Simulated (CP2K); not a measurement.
CoO in CP2K: the effect of functional

The system is CoO.

```
Co O
1.0
     3.01440    0.00000    0.00000
     1.50720    2.61054    0.00000
     1.50720    0.87018    2.46124
Co O
1 1
Direct
  0.00000 0.00000 0.00000
  0.50000 0.50000 0.50000
```

Alike in all runs:

```yaml
Program: CP2K 2026.2
Task: atomic charges
Potentials_or_basis: POTENTIAL_UZH Co GTH-PBE-q17, O GTH-PBE-q6; TZVP-MOLOPT-PBE-GTH basis
Density_cutoff: 17007 eV
k_mesh: 11 × 11 × 11
Occupations: fermi-dirac, width 0.05 eV
Spin: collinear spin, ferromagnetic start
Starting_moments: "[2.0, 0.0] μB"
```

```tsv
functional	pressure (GPa)	moment (μB)
PBE	-0.3	2.99
LDA	-15.9	3.00
PBEsol	-9.1	3.00
rev-vdW-DF2	?	?
```

Question: What does the run with functional rev-vdW-DF2 give?

Answer: Pressure -4.3 GPa; moment 2.97 μB.

Caveats: the basis of atomic orbitals isn't converged, which shifts pressures, moduli and gaps; a cell with one magnetic atom can't hold antiferromagnetic order, which such compounds often take; the potentials were made for another functional, which shifts forces and pressure (some runs).

Cost: 4 timed runs behind this (inputs of 2 atoms) took 2.3 to 3.6 min of wall time each, on one thread of Arm Neoverse V2. Launch command: `OMP_NUM_THREADS=1 cp2k.psmp -i coo_charges.inp -o coo_charges.out`. The hosts were shared, so the times are rough.
